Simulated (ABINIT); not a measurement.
# AgBr (Fm-3m) in ABINIT: notebook

One crystal, AgBr, is run at these levels: SOGGA, RPBE, LDA-PZ; tasks: equation of state, band structure.

Program: ABINIT 10.8.3 (patched build). These are calculated values, not measurements. Logs are shortened: lines on timing, memory, paths and dates and some standing lists are left out, and cuts for length are marked. The log counts tension as positive stress, the text compression.

**1. The crystal as given**

Symmetry: Fm-3m, No. 225, cubic system. The conventional cell has a = 5.740 Å, b = 5.740 Å, c = 5.740 Å, α = 90.00°, β = 90.00°, γ = 90.00°. Ag (site symmetry m-3m) has 6 Br at 2.87 Å as nearest neighbours. Br (site symmetry m-3m) has 6 Ag at 2.87 Å as nearest neighbours.

**2. Equation of state, SOGGA**

Input file run.abi:

```
# Datasets: one volume each
ndtset 7
getwfk -1
scalecart1 3*0.9795861087
scalecart2 3*0.9864848297
scalecart3 3*0.9932883884
scalecart4 3*1.0000000000
scalecart5 3*1.0066227096
scalecart6 3*1.0131594038
scalecart7 3*1.0196128224

# Pseudopotentials
pp_dirpath "./"
pseudos "Ag.GGA_PBE-JTH.xml, Br.GGA_PBE-JTH.xml"

# Structure
acell 3*1.0
rprim
     0.0000000000     5.4237974366     5.4237974366
     5.4237974366     0.0000000000     5.4237974366
     5.4237974366     5.4237974366     0.0000000000
ntypat 2
znucl 47 35
natom 2
typat 1 2
xred
     0.0000000000     0.0000000000     0.0000000000
     0.5000000000     0.5000000000     0.5000000000

# Plane-wave basis
ecut 17.0
pawecutdg 34.0

# k points
kptopt 1
ngkpt 8 8 8
nshiftk 1
shiftk 0.0 0.0 0.0

# Exchange and correlation
ixc -150130

# Bands and occupations
nband 13
occopt 3
tsmear 0.05 eV

# SCF cycle
nstep 100
tolvrs 1.0e-9

# Output
iomode 3
prtwf 1
prtden 0
prteig 0
prtebands 0
enunit 1
```

Potentials or basis: JTH PAW PBE v2.0.

Started as:

```
abinit run.abi > log 2>&1
```

run.abo:

```text
.Version 10.8.3 of ABINIT
 DATASET    1 : space group Fm -3 m (#225); Bravais cF (face-center cubic)
================================================================================
 Values of the parameters that define the memory need for DATASET  1.
     intxc =       0    ionmov =       0      iscf =      17    lmnmax =      18
     lnmax =       6     mgfft =      30  mpssoang =       3    mqgrid =    3001
     natom =       2  nloc_mem =       2    nspden =       1   nspinor =       1
    nsppol =       1      nsym =      48    n1xccc =       1    ntypat =       2
    occopt =       3   xclevel =       2
       mpw =        1018          nfft =       27000          nkpt =          29
 PAW method is used; the additional fine FFT grid is defined by:
   mgfftf=        40    nfftf =     64000
================================================================================
================================================================================
[... 71 lines left out ...]
 DATASET    7 : space group Fm -3 m (#225); Bravais cF (face-center cubic)
================================================================================
 Values of the parameters that define the memory need for DATASET  7.
     intxc =       0    ionmov =       0      iscf =      17    lmnmax =      18
     lnmax =       6     mgfft =      30  mpssoang =       3    mqgrid =    3001
     natom =       2  nloc_mem =       2    nspden =       1   nspinor =       1
    nsppol =       1      nsym =      48    n1xccc =       1    ntypat =       2
    occopt =       3   xclevel =       2
       mpw =        1151          nfft =       27000          nkpt =          29
 PAW method is used; the additional fine FFT grid is defined by:
   mgfftf=        45    nfftf =     91125
================================================================================
================================================================================

--------------------------------------------------------------------------------
------------- Echo of variables that govern the present computation ------------
--------------------------------------------------------------------------------
 -outvars: echo values of preprocessed input variables --------
            acell      1.0000000000E+00  1.0000000000E+00  1.0000000000E+00 Bohr
              amu      1.07868200E+02  7.99040000E+01
             ecut      1.70000000E+01 Hartree
           enunit           1
           getwfk          -1
              ixc     -150130
           jdtset        1    2    3    4    5    6    7
         kptrlatt        8    0    0      0    8    0      0    0    8
          kptrlen1     6.01106002E+01
          kptrlen2     6.05339282E+01
          kptrlen3     6.09514168E+01
          kptrlen4     6.13632632E+01
          kptrlen5     6.17696542E+01
          kptrlen6     6.21707671E+01
          kptrlen7     6.25667699E+01
            natom           2
            nband          13
           ndtset           7
            ngfft          30      30      30
          ngfftdg1         40      40      40
          ngfftdg2         40      40      40
          ngfftdg3         40      40      40
          ngfftdg4         45      45      45
          ngfftdg5         45      45      45
          ngfftdg6         45      45      45
          ngfftdg7         45      45      45
             nkpt          29
            nstep         100
             nsym          48
           ntypat           2
           occopt           3
        pawecutdg      3.40000000E+01 Hartree
         pawxcdev           0
           prtden           0
        prtebands           0
           prteig           0
            rprim1     0.0000000000E+00  5.3130766253E+00  5.3130766253E+00
                       5.3130766253E+00  0.0000000000E+00  5.3130766253E+00
                       5.3130766253E+00  5.3130766253E+00  0.0000000000E+00
            rprim2     0.0000000000E+00  5.3504938906E+00  5.3504938906E+00
                       5.3504938906E+00  0.0000000000E+00  5.3504938906E+00
                       5.3504938906E+00  5.3504938906E+00  0.0000000000E+00
            rprim3     0.0000000000E+00  5.3873950148E+00  5.3873950148E+00
                       5.3873950148E+00  0.0000000000E+00  5.3873950148E+00
                       5.3873950148E+00  5.3873950148E+00  0.0000000000E+00
            rprim4     0.0000000000E+00  5.4237974366E+00  5.4237974366E+00
                       5.4237974366E+00  0.0000000000E+00  5.4237974366E+00
                       5.4237974366E+00  5.4237974366E+00  0.0000000000E+00
            rprim5     0.0000000000E+00  5.4597176720E+00  5.4597176720E+00
                       5.4597176720E+00  0.0000000000E+00  5.4597176720E+00
                       5.4597176720E+00  5.4597176720E+00  0.0000000000E+00
            rprim6     0.0000000000E+00  5.4951713772E+00  5.4951713772E+00
                       5.4951713772E+00  0.0000000000E+00  5.4951713772E+00
                       5.4951713772E+00  5.4951713772E+00  0.0000000000E+00
            rprim7     0.0000000000E+00  5.5301734125E+00  5.5301734125E+00
                       5.5301734125E+00  0.0000000000E+00  5.5301734125E+00
                       5.5301734125E+00  5.5301734125E+00  0.0000000000E+00
          spgroup         225
           tolvrs      1.00000000E-09
           tsmear      1.83746611E-03 Hartree
            typat      1  2
           useylm           1
           xangst1     0.0000000000E+00  0.0000000000E+00  0.0000000000E+00
                       2.8115590680E+00  2.8115590680E+00  2.8115590680E+00
           xangst2     0.0000000000E+00  0.0000000000E+00  0.0000000000E+00
                       2.8313594320E+00  2.8313594320E+00  2.8313594320E+00
           xangst3     0.0000000000E+00  0.0000000000E+00  0.0000000000E+00
                       2.8508866660E+00  2.8508866660E+00  2.8508866660E+00
           xangst4     0.0000000000E+00  0.0000000000E+00  0.0000000000E+00
                       2.8701499981E+00  2.8701499981E+00  2.8701499981E+00
           xangst5     0.0000000000E+00  0.0000000000E+00  0.0000000000E+00
                       2.8891581680E+00  2.8891581680E+00  2.8891581680E+00
           xangst6     0.0000000000E+00  0.0000000000E+00  0.0000000000E+00
                       2.9079194608E+00  2.9079194608E+00  2.9079194608E+00
           xangst7     0.0000000000E+00  0.0000000000E+00  0.0000000000E+00
                       2.9264417402E+00  2.9264417402E+00  2.9264417402E+00
            xcart1     0.0000000000E+00  0.0000000000E+00  0.0000000000E+00
                       5.3130766253E+00  5.3130766253E+00  5.3130766253E+00
            xcart2     0.0000000000E+00  0.0000000000E+00  0.0000000000E+00
                       5.3504938906E+00  5.3504938906E+00  5.3504938906E+00
            xcart3     0.0000000000E+00  0.0000000000E+00  0.0000000000E+00
                       5.3873950148E+00  5.3873950148E+00  5.3873950148E+00
            xcart4     0.0000000000E+00  0.0000000000E+00  0.0000000000E+00
                       5.4237974366E+00  5.4237974366E+00  5.4237974366E+00
            xcart5     0.0000000000E+00  0.0000000000E+00  0.0000000000E+00
                       5.4597176720E+00  5.4597176720E+00  5.4597176720E+00
            xcart6     0.0000000000E+00  0.0000000000E+00  0.0000000000E+00
                       5.4951713772E+00  5.4951713772E+00  5.4951713772E+00
            xcart7     0.0000000000E+00  0.0000000000E+00  0.0000000000E+00
                       5.5301734125E+00  5.5301734125E+00  5.5301734125E+00
             xred      0.0000000000E+00  0.0000000000E+00  0.0000000000E+00
                       5.0000000000E-01  5.0000000000E-01  5.0000000000E-01
            znucl       47.00000   35.00000

================================================================================

 chkinp: Checking input parameters for consistency, jdtset=   1.

 chkinp: Checking input parameters for consistency, jdtset=   2.
[... 36 lines left out ...]
 getcut: wavevector=  0.0000  0.0000  0.0000  ngfft=  40  40  40
         ecut(hartree)=     34.000   => boxcut(ratio)=   2.02812

--- Pseudopotential description ------------------------------------------------
- pspini: atom type   1  psp file is ./Ag.GGA_PBE-JTH.xml
 Pseudopotential format is: paw10
 basis_size (lnmax)=  6 (lmn_size= 18), orbitals=   0   0   1   1   2   2
 Spheres core radius: rc_sph= 2.51516130
 Shapefunction is BESSEL type: shapef(r,l)=aa(1,l)*jl(q(1,l)*r)+aa(2,l)*jl(q(2,l)*r)
 Radius for shape functions =  2.20290272
 Compensation charge density is not taken into account in XC energy/potential

- pspini: atom type   2  psp file is ./Br.GGA_PBE-JTH.xml
 Pseudopotential format is: paw10
 basis_size (lnmax)=  4 (lmn_size=  8), orbitals=   0   0   1   1
 Spheres core radius: rc_sph= 2.20918964
 Shapefunction is BESSEL type: shapef(r,l)=aa(1,l)*jl(q(1,l)*r)+aa(2,l)*jl(q(2,l)*r)
 Radius for shape functions =  2.00422552
 Compensation charge density is not taken into account in XC energy/potential

   1.26739377E+03                                ecore*ucvol(ha*bohr**3)
--------------------------------------------------------------------------------

[... 1201 lines left out ...]
-Cartesian components of stress tensor (GPa)         [Pressure= -4.4708E+00 GPa]
- sigma(1 1)=  4.47077253E+00  sigma(3 2)=  0.00000000E+00
- sigma(2 2)=  4.47077253E+00  sigma(3 1)=  0.00000000E+00
- sigma(3 3)=  4.47077253E+00  sigma(2 1)=  0.00000000E+00

== END DATASET(S) ==============================================================
================================================================================

 -outvars: echo values of variables after computation  --------
            acell      1.0000000000E+00  1.0000000000E+00  1.0000000000E+00 Bohr
           etotal1    -5.1775566544E+01
           etotal2    -5.1775573557E+01
           etotal3    -5.1775346267E+01
           etotal4    -5.1774911103E+01
           etotal5    -5.1774298522E+01
           etotal6    -5.1773532403E+01
           etotal7    -5.1772632606E+01
            fcart1    -0.0000000000E+00 -0.0000000000E+00 -0.0000000000E+00
                      -0.0000000000E+00 -0.0000000000E+00 -0.0000000000E+00
            fcart2    -0.0000000000E+00 -0.0000000000E+00 -0.0000000000E+00
                      -0.0000000000E+00 -0.0000000000E+00 -0.0000000000E+00
            fcart3    -0.0000000000E+00 -0.0000000000E+00 -0.0000000000E+00
                      -0.0000000000E+00 -0.0000000000E+00 -0.0000000000E+00
            fcart4    -0.0000000000E+00 -0.0000000000E+00 -0.0000000000E+00
                      -0.0000000000E+00 -0.0000000000E+00 -0.0000000000E+00
            fcart5    -0.0000000000E+00 -0.0000000000E+00 -0.0000000000E+00
                      -0.0000000000E+00 -0.0000000000E+00 -0.0000000000E+00
[... 38 lines left out ...]
                       0.0000000000E+00  0.0000000000E+00  0.0000000000E+00
           xangst1     0.0000000000E+00  0.0000000000E+00  0.0000000000E+00
                       2.8115590680E+00  2.8115590680E+00  2.8115590680E+00
           xangst2     0.0000000000E+00  0.0000000000E+00  0.0000000000E+00
                       2.8313594320E+00  2.8313594320E+00  2.8313594320E+00
           xangst3     0.0000000000E+00  0.0000000000E+00  0.0000000000E+00
                       2.8508866660E+00  2.8508866660E+00  2.8508866660E+00
           xangst4     0.0000000000E+00  0.0000000000E+00  0.0000000000E+00
                       2.8701499981E+00  2.8701499981E+00  2.8701499981E+00
           xangst5     0.0000000000E+00  0.0000000000E+00  0.0000000000E+00
                       2.8891581680E+00  2.8891581680E+00  2.8891581680E+00
           xangst6     0.0000000000E+00  0.0000000000E+00  0.0000000000E+00
                       2.9079194608E+00  2.9079194608E+00  2.9079194608E+00
           xangst7     0.0000000000E+00  0.0000000000E+00  0.0000000000E+00
                       2.9264417402E+00  2.9264417402E+00  2.9264417402E+00
             xred      0.0000000000E+00  0.0000000000E+00  0.0000000000E+00
                       5.0000000000E-01  5.0000000000E-01  5.0000000000E-01
 Calculation completed.
```

It took 2.2 min on 1 thread of Arm Neoverse V1, shared host; peak memory 0.15 GiB.

What came out:

```
Equilibrium volume                      : 22.47 Å³/atom
Bulk modulus                            : 55 GPa
Pressure derivative of the bulk modulus : 5.7
```

Energy against volume, from the lowest point:
| volume (Å³/atom) | energy (meV/atom) |
| --- | --- |
| 22.225 | 0.10 |
| 22.698 | 0.00 |
| 23.171 | 3.09 |
| 23.644 | 9.01 |
| 24.116 | 17.35 |
| 24.589 | 27.77 |
| 25.062 | 40.01 |

Caveat: pressures at fixed basis lie under the slope of the energies; the PAW data sets were made with another functional, which shifts forces and pressure a little.

**3. Equation of state, RPBE**

run.abi: that of step 2 with these lines changed.

```diff
@@ -1,2 +1 @@
-# Datasets: one volume each
 ndtset 7
@@ -11,3 +10,2 @@
 
-# Pseudopotentials
 pp_dirpath "./"
@@ -15,3 +13,2 @@
 
-# Structure
 acell 3*1.0
@@ -29,3 +26,2 @@
 
-# Plane-wave basis
 ecut 17.0
@@ -33,3 +29,2 @@
 
-# k points
 kptopt 1
@@ -39,6 +34,4 @@
 
-# Exchange and correlation
-ixc -150130
+ixc 15
 
-# Bands and occupations
 nband 13
@@ -47,3 +40,2 @@
 
-# SCF cycle
 nstep 100
@@ -51,3 +43,2 @@
 
-# Output
 iomode 3
@@ -57,2 +48 @@
 prtebands 0
-enunit 1
```

Potentials or basis: JTH PAW PBE v2.0.

Started as:

```
abinit run.abi > log 2>&1
```

Run time: 89 s. Hardware: 1 thread of Arm Neoverse V1, shared host; peak memory 0.15 GiB.

Results (log left out):

```
Equilibrium volume : 27.05 Å³/atom (rough: see the caveat)
Bulk modulus       : 25 GPa (rough)
```

Energy against volume, from the lowest point:
| volume (Å³/atom) | energy (meV/atom) |
| --- | --- |
| 22.225 | 94.82 |
| 22.698 | 70.32 |
| 23.171 | 49.72 |
| 23.644 | 32.90 |
| 24.116 | 19.23 |
| 24.589 | 8.40 |
| 25.062 | 0.00 |

Caveat: pressures at fixed basis lie under the slope of the energies; the minimum lies near or beyond the end of the volumes run; the PAW data sets were made with another functional, which shifts forces and pressure a little.

**4. Band structure, RPBE, spin-orbit coupling, no magnetisation**

Input file run.abi:

```
ndtset 2

pp_dirpath "./"
pseudos "Ag.GGA_PBE-JTH.xml, Br.GGA_PBE-JTH.xml"

acell 3*1.0 Angstrom
rprim
     0.0000000000     2.8701500000     2.8701500000
     2.8701500000     0.0000000000     2.8701500000
     2.8701500000     2.8701500000     0.0000000000
ntypat 2
znucl 47 35
natom 2
typat 1 2
xred
     0.0000000000     0.0000000000     0.0000000000
     0.5000000000     0.5000000000     0.5000000000

ecut 17.0
pawecutdg 34.0

ixc 15

occopt 3
tsmear 0.00183747

nspinor 2
nspden 1
pawspnorb 1

nstep 100

iomode 3
prtwf 0
prteig 0
prtebands 0
enunit 1
prtden1 1

kptopt1 4
ngkpt1 8 8 8
nshiftk1 1
shiftk1 0.0 0.0 0.0
nband1 26
tolvrs1 1.0e-9

iscf2 -2
getden2 1
nband2 38
nbdbuf2 8
tolwfr2 1.0e-11
kptopt2 -9
ndivsm2 5
prteig2 1
kptbounds2
     0.0000000000     0.0000000000     0.0000000000
     0.5000000000     0.0000000000     0.5000000000
     0.5000000000     0.2500000000     0.7500000000
     0.3750000000     0.3750000000     0.7500000000
     0.0000000000     0.0000000000     0.0000000000
     0.5000000000     0.5000000000     0.5000000000
     0.6250000000     0.2500000000     0.6250000000
     0.5000000000     0.2500000000     0.7500000000
     0.5000000000     0.5000000000     0.5000000000
     0.3750000000     0.3750000000     0.7500000000
```

Potentials or basis: JTH PAW PBE v2.0.

Started as:

```
abinit run.abi > log 2>&1
```

run.abo:

```text
.Version 10.8.3 of ABINIT
 DATASET    1 : space group F4 3 2 (#209); Bravais cF (face-center cubic)
================================================================================
 Values of the parameters that define the memory need for DATASET  1.
     intxc =       0    ionmov =       0      iscf =      17    lmnmax =      18
     lnmax =       6     mgfft =      30  mpssoang =       3    mqgrid =    3001
     natom =       2  nloc_mem =       2    nspden =       1   nspinor =       2
    nsppol =       1      nsym =      24    n1xccc =       1    ntypat =       2
    occopt =       3   xclevel =       2
       mpw =        1090          nfft =       27000          nkpt =          32
 PAW method is used; the additional fine FFT grid is defined by:
   mgfftf=        45    nfftf =     91125
================================================================================
================================================================================

 DATASET    2 : space group F4 3 2 (#209); Bravais cF (face-center cubic)
[... 2017 lines left out ...]
  10.17415   10.17415   11.74376   11.74376   14.08132   14.08132   16.69009   16.69009
  18.21515   18.21540   18.94502   18.95025   19.17389   19.20121

== END DATASET(S) ==============================================================
================================================================================

 -outvars: echo values of variables after computation  --------
            acell      1.8897261259E+00  1.8897261259E+00  1.8897261259E+00 Bohr
           etotal1    -5.1765500355E+01
            fcart1    -0.0000000000E+00 -0.0000000000E+00 -0.0000000000E+00
                      -0.0000000000E+00 -0.0000000000E+00 -0.0000000000E+00
            rprim      0.0000000000E+00  2.8701500000E+00  2.8701500000E+00
                       2.8701500000E+00  0.0000000000E+00  2.8701500000E+00
                       2.8701500000E+00  2.8701500000E+00  0.0000000000E+00
           strten1    -1.7480450303E-04 -1.7480450303E-04 -1.7480450303E-04
                       0.0000000000E+00  0.0000000000E+00  0.0000000000E+00
           xangst      0.0000000000E+00  0.0000000000E+00  0.0000000000E+00
                       2.8701500000E+00  2.8701500000E+00  2.8701500000E+00
             xred      0.0000000000E+00  0.0000000000E+00  0.0000000000E+00
                       5.0000000000E-01  5.0000000000E-01  5.0000000000E-01
 Calculation completed.
```

It took 2.6 min on 1 thread of Arm Neoverse V1, shared host; peak memory 0.21 GiB.

Results:

- Free energy: -1408.6110 eV
- Pressure: 5.1 GPa
- Band gap on the k mesh: 0.75 eV, indirect (least direct gap 2.59 eV)
- Band gap along the path: 0.75 eV, indirect (least direct gap 2.59 eV)
- Valence electrons inside the program's atomic spheres: Ag 9.67; Br 4.92

Levels at the corners of the path, in eV from the valence-band top:
```
point  band 15  band 16  band 17  band 18  band 19  band 20  band 21  band 22
    Γ    -1.84    -1.84    -1.84    -1.84     0.75     0.75     9.90     9.90
    X    -2.27    -2.27    -2.16    -2.16     1.63     1.63     7.10     7.10
    W    -2.16    -2.16    -1.55    -1.55     3.78     3.78     7.18     7.18
    K    -1.98    -1.98    -1.26    -1.26     2.99     2.99     6.88     6.88
    Γ    -1.84    -1.84    -1.84    -1.84     0.75     0.75     9.90     9.90
    L    -0.14    -0.14     0.00     0.00     3.81     3.81     6.61     6.61
    U    -1.98    -1.98    -1.26    -1.26     2.99     2.99     6.88     6.88
    W    -2.16    -2.16    -1.55    -1.55     3.78     3.78     7.18     7.18
    L    -0.14    -0.14     0.00     0.00     3.81     3.81     6.61     6.61
    K    -1.98    -1.98    -1.26    -1.26     2.99     2.99     6.88     6.88
```

Caveat: the PAW data sets were made with another functional, which shifts forces and pressure a little.

[end of part 1 of 2]
